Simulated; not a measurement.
**BPd2: a hydrostatic pressure series**

An exercise on one series of results from a longer session: the logs are not shown, and one member is left open.

Computed with an electronic-structure code (DFT r2SCAN, scalar-relativistic, plane waves, PAW, unless a step's input says otherwise).

### Starting point

It takes space group Pnnm (No. 58, orthorhombic). Conventional cell: a = 4.707 Å, b = 5.138 Å, c = 3.147 Å, α = 90.00°, β = 90.00°, γ = 90.00°. B (site symmetry 2/m) is surrounded by 6 Pd at 2.11 to 2.14 Å. Pd (site symmetry m) has 3 B at 2.11 to 2.14 Å in its first shell of neighbours.

As a file:

```xyz
6
Lattice="4.7072 0.0000 0.0000 0.0000 5.1383 0.0000 0.0000 0.0000 3.1471" Properties=species:S:1:pos:R:3 pbc="T T T"
B     0.0000    0.0000    0.0000
B     2.3536    2.5691    1.5735
Pd    1.2005    1.7662    0.0000
Pd    3.5067    3.3721    0.0000
Pd    3.5541    0.8029    1.5735
Pd    1.1531    4.3353    1.5735
```

It is the result of an earlier relaxation at this level (volume 12.69 Å³/atom; gap on the mesh: none (metal)).

Set-up of the first run:

File input.yaml:

```yaml
crystal:
  lattice:
    - [4.7520915827, 0.0, 0.0]
    - [0.0, 5.1872682781, 0.0]
    - [0.0, 0.0, 3.1770682346]
  atoms:
    - { symbol: B, position: [0.0, 0.0, 0.0] }
    - { symbol: B, position: [0.5, 0.5, 0.5] }
    - { symbol: Pd, position: [0.2550406085, 0.3437342713, 0.0] }
    - { symbol: Pd, position: [0.7449593915, 0.6562657287, 0.0] }
    - { symbol: Pd, position: [0.7550406085, 0.1562657287, 0.5] }
    - { symbol: Pd, position: [0.2449593915, 0.8437342713, 0.5] }
basis:
  ecutwfc: 500
kpoints:
  mp_grid: { grid: [8, 8, 12] }
hamiltonian:
  xc: r2scan
scf:
  occupations: { method: gaussian, width: 0.1 }
output:
  forces: true
  stress: true
  eigenvalues: true
relax:
  adjacent_minimum: "off"
  f_tol: 0.008
  max_steps: 50
  cell: { stress_tol: 0.08, p_target: -3.0 }
```

Started as:

```console
> dft run input.yaml --threads 1 --pin off --max-ram 2560MiB --backend cpu --events-out ev --progress --plain --runs-dir out
```

Among the steps run: Relaxing at -3 GPa; Relaxing at 3 GPa; 8 GPa; Relaxing at 15 GPa.

One table of the session follows, with a row left open; its other results are not shown here.

Lengths are those of the vectors of the cell that was run:

```
P (GPa)  V (Å³/atom)  a (Å)  b (Å)  c (Å)  ΔH (eV/atom)
     -3        12.91  4.741  5.160  3.166        -0.240
      0        12.69  4.707  5.138  3.147         0.000
      3            ?      ?      ?      ?             ?
      8        12.20  4.639  5.091  3.101         0.621
     15        11.86  4.596  5.052  3.064         1.146
```

**Question.** Estimate the row for P (GPa) = 3.

Worked estimate for «V (Å³/atom)». A straight line through the neighbours (0, 12.69) and (8, 12.20) gives 12.69 + (12.20 − 12.69) × (3 − 0) / (8 − 0) = 12.51; a parabola fitted to 4 rows on both sides gives 12.49.

**Answer.** V (Å³/atom): 12.49; a (Å): 4.679; b (Å): 5.120; c (Å): 3.128; ΔH (eV/atom): 0.236. In «V (Å³/atom)» the line misses by +0.02 and the parabola by 0.00.

ΔH is E + PV over the energy at zero pressure; a, b and c are the vectors of the computed cell. 

Cost: 5 timed runs behind this (inputs of 6 atoms) needed 6 to 8.3 min of wall time each (median 6.1 min), on one thread of Arm Neoverse V1. For example: r2SCAN cell relaxation, 8.3 min. The hosts were shared, so the times are rough. The program was a development build.
